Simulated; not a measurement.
# Cd2SeS under changes of volume

One of the cells (28.023 Å³/atom); the others are scaled copies at fixed shape and fractional positions:

```
Cd Se S
1.0
     4.29765    0.00000    0.00000
    -2.14883    3.72188    0.00000
     0.00000    0.00000    7.00787
Cd Se S
2 1 1
Cartesian
  0.0000 2.4813 0.0676
  0.0000 0.0000 3.4354
  0.0000 2.4813 4.3851
  0.0000 0.0000 0.8576
```

The cell comes from a database or a generator and needn't be the stable form of this composition.

* Program: an electronic-structure code
* Functional: PBE
* Potentials or basis: all-electron LAPW, scalar-relativistic
* Cutoff: 267 eV (chosen from the basis error)
* Basis error allowed: 0.001 eV/atom
* k mesh: 7 × 7 × 4
* Occupations: fermi-dirac, width 0.05 eV
* Spin: no spin polarisation

```tsv
volume (Å³/atom)	energy over the lowest point (meV/atom)	pressure (GPa)	gap on the mesh (eV)	largest force (eV/Å)
26.342	13.97	3.1	0.82	0.073
26.902	5.29	1.9	0.78	0.059
27.463	0.78	0.7	0.73	0.049
28.023	0.00	-0.3	0.68	0.040
28.584	?	?	?	?
29.144	8.06	-2.0	0.60	0.024
29.705	16.22	-2.7	0.55	0.021
```

Task: What does the run at 28.584 Å³/atom give?

Result: Energy over the lowest point 2.54 meV/atom; pressure -1.2 GPa; gap on the mesh 0.64 eV; largest force 0.032 eV/Å.

Worked out: A Birch-Murnaghan fit of order 3 (a polynomial in V^(-2/3)) to the other rows has its minimum at 27.87 Å³/atom with B0 = V·E''(V) = 49 GPa and B' = 4.7 at fixed shape and positions, which overstates the stiffness. It gives 2.55 meV/atom at 28.584 Å³/atom, against the run's 2.54, and -dE/dV = -1.2 GPa, against -1.2. A straight line through the other rows of the gap, of slope -2.25 eV per unit of ln V (its deformation potential), gives 0.64 eV, against the run's 0.64.

Energies are extrapolated to zero smearing.

Spin-orbit coupling on Cd, Se is left out.

Cost: 7 timed runs behind this (PBE single point; inputs of 4 atoms) took 35 to 37 s of wall time each (median 36 s), on 2 threads of Arm Neoverse V2. Launch command: `dft run input.yaml --threads 2 --pin off --max-ram 6144MiB --backend cpu --events-out ev --progress --plain --runs-dir out`. The hosts were shared with other jobs. The program was a development build.
